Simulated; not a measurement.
**CuO (Tenorite): the effect of exact exchange**

Crystal: CuO (Tenorite).

```
CELL_PARAMETERS angstrom
2.34185 -1.71130 0.00000
2.34185 1.71130 0.00000
-0.85003 0.00000 5.05787
ATOMIC_POSITIONS crystal
Cu 0.50000 0.00000 0.50000
Cu 0.00000 0.50000 0.00000
O 0.41840 0.58160 0.75000
O 0.58160 0.41840 0.25000
```

Alike in all runs:

- Program: an electronic-structure code
- Task: single point
- Functional: HSE06 form with a typed share of exact exchange
- Potentials or basis: built-in PAW
- Cutoff: 420 eV (not typed: the program's choice for these potentials)
- k mesh: 5 × 5 × 3
- Occupations: fermi-dirac, width 0.05 eV
- Spin: no spin polarisation

```csv
exact exchange,pressure (GPa),largest force (eV/Å)
0.25,0.0,0.28
0.3,?,?
0.4,-3.2,0.27
0.5,-5.2,0.25
```

Task: What does the run with exact exchange 0.3 give?

Result: Pressure -1.1 GPa; largest force 0.28 eV/Å.

Worked out: A straight line through the other rows of the pressure, of slope -20.8 GPa per unit of exact exchange, gives -1.1 GPa, against the run's -1.1. A straight line through the other rows of the largest force, of slope -0.116 eV/Å per unit of exact exchange, gives 0.28 eV/Å, against the run's 0.28.

Caveats: all runs use coarse meshes; the run has no spin polarisation; the PAW data sets come from PBE, with cores solved anew for the run's functional, which leaves a small shift of forces and pressure; the thresholds are loose for stress.

Time and hardware: 4 timed runs behind this (inputs of 4 atoms) needed 38 to 57 s of wall time each, on 2 threads of Intel Xeon at 2.7 GHz. Launch command: `dft run input.yaml --threads 2 --pin off --max-ram 5632MiB --backend cpu --events-out ev --progress --plain --runs-dir out`. The hosts were shared with other jobs. The program was a development build.
